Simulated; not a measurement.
MoW:

```
CELL_PARAMETERS angstrom
1.57928 -2.23430 0.00000
1.57928 2.23430 0.00000
0.00000 0.00000 4.48659
ATOMIC_POSITIONS crystal
W 0.50000 0.50000 0.50000
Mo 0.00000 0.00000 0.00000
```

The cell comes from a database or a generator and needn't be the stable form of this composition.

| Quantity | Value |
| --- | --- |
| Program | unnamed code |
| Task | single point |
| Functional | PBE |
| Potentials or basis | built-in PAW |
| Cutoff | 420 eV (not typed: the program's choice for these potentials) |
| k mesh | 10 × 10 × 6 |
| Occupations | fermi-dirac, width 0.05 eV |
| Spin | no spin polarisation |

On this cell: pressure 2.6 GPa; largest force under 0.003 eV/Å; band gap on the k mesh none (metal or under the smearing width).

The same run follows on a disturbed copy (atoms moved at random, drawn with an rms of 0.05 Å):

```
CELL_PARAMETERS angstrom
1.57928 -2.23430 0.00000
1.57928 2.23430 0.00000
0.00000 0.00000 4.48659
ATOMIC_POSITIONS crystal
W 0.50761 0.51712 0.50637
Mo 0.00711 0.00345 0.01141
```

Q: What does the disturbed cell give?

A: The energy (extrapolated to zero smearing) moves by +3.9 meV/atom; pressure 2.7 GPa; largest force 0.399 eV/Å; band gap on the k mesh none (metal or under the smearing width).

Forces on the atoms (eV/Å):
```
W   -0.103 -0.195  0.332
Mo   0.103  0.195 -0.332
```

Stress tensor (GPa, compression positive):
```
 3.64  0.00 -0.04
 0.00  2.66 -0.09
-0.04 -0.09  1.90
```

Time and hardware: of two timed runs behind this (PBE single point; inputs of 2 atoms), the shorter took 1.9 s of wall time and the longer 11 s, on 2 threads of Arm Neoverse V1. Launch command: `dft run input.yaml --threads 2 --pin off --max-ram 5120MiB --backend cpu --events-out ev --progress --plain --runs-dir out`. The hosts were shared, so the times are rough. The program was a development build.
